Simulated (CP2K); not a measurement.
The system is NiH.

```
Ni H
1.0
     2.60027    0.00000    0.00000
     1.30014    2.25190    0.00000
     1.30014    0.75063    2.12311
Ni H
1 1
Direct
  0.00000 0.00000 0.00000
  0.50000 0.50000 0.50000
```

The cell comes from a database or a generator and needn't be the stable form of this composition.

Program: CP2K 2026.2. Alike in all runs: potentials or basis GTH_POTENTIALS Ni GTH-PBE-q18; POTENTIAL_UZH H GTH-PBE-q1; TZVP-MOLOPT-SR-GTH, TZVP-MOLOPT-PBE-GTH basis; spin collinear, ferromagnetic start; cell as given; k mesh 12 × 12 × 12; smearing fermi-dirac 0.05 eV.

Order these runs on this cell by their pressure, lowest first.
A. level AM05
B. level LDA; points a segment of the path (NPOINTS) 10; bands added on the path 2
C. level revPBE
D. level PBE
E. level OLYP

B (-7.5 GPa), A (-2.0 GPa), E (6.7 GPa), D (8.7 GPa), C (12.3 GPa).

Caveats: the basis of atomic orbitals isn't converged, which shifts pressures, moduli and gaps; the potentials were made for another functional, which shifts forces and pressure (some runs).

Wall time of the runs with 2 atoms in the input: LDA band structure, 2.6 min; AM05 single point, 2.8 min; PBE single point, 3 min; OLYP single point, 3 min; revPBE single point, 3.1 min. They ran on one thread of Arm Neoverse V2. Each time covers all that its run computed. The hosts were shared with other jobs.
